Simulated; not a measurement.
Nb3B4:

```
Nb B
1.0
    -1.56850    1.65250    7.41000
     1.56850   -1.65250    7.41000
     1.56850    1.65250   -7.41000
Nb B
3 4
Cartesian
  1.5685 0.0000 0.0000
  0.0000 0.0000 12.1524
  0.0000 0.0000 2.6676
  0.0000 0.0000 9.2477
  0.0000 0.0000 5.5723
  0.0000 1.6525 0.8299
  1.5685 0.0000 6.5801
```

- Program: an electronic-structure code
- Task: relaxation of cell and atoms
- Functional: PBEsol
- Potentials or basis: built-in PAW
- Cutoff: 420 eV (not typed: the program's choice for these potentials)
- k mesh: 12 × 12 × 12
- Occupations: fermi-dirac, width 0.05 eV
- Spin: no spin polarisation

At the start: volume 10.98 Å³/atom.

Task: How do energy, volume and symmetry change on relaxing?

Result: It ends after 9 steps and the volume is 10.29 Å³/atom (-6.2 %); space group Immm (No. 71, to 0.05 Å).

The path:
```csv
step,energy change (eV),largest force (eV/Å),volume (Å³)
1,0.0000,2.6901,76.83
2,-0.6370,1.3646,71.29
3,-0.7073,0.5022,71.58
4,-0.7320,0.1461,72.17
5,-0.7343,0.0136,72.06
6,-0.7343,0.0020,72.05
7,-0.7315,0.0018,72.05
8,-0.7316,0.0002,72.04
9,-0.7315,0.0002,72.04
```

Final structure:
```
CELL_PARAMETERS angstrom
-1.56577 1.63969 7.01521
1.56577 -1.63969 7.01521
1.56577 1.63969 -7.01521
ATOMIC_POSITIONS crystal
Nb 0.00000 0.50000 0.50000
Nb 0.81486 0.81486 0.00000
Nb 0.18514 0.18514 0.00000
B 0.63253 0.63253 0.00000
B 0.36747 0.36747 0.00000
B 0.56432 0.06432 0.50000
B 0.43568 0.93568 0.50000
```

Caveat: the plane-wave basis is chosen anew once the cell has moved, so the energies of steps on either side of that aren't comparable; the PAW data sets come from PBE, with cores solved anew for the run's functional, which leaves a small shift of forces and pressure.

The PBEsol cell relaxation behind this (7 atoms in its input) needed 41 s on 4 threads of Intel Xeon 6975P-C (Granite Rapids), with a peak memory of 0.86 GiB. Launch command: `dft run input.yaml --threads 4 --pin off --max-ram 11264MiB --backend cpu --events-out ev --progress --plain --runs-dir out`. The host was shared, and the program was a development build.
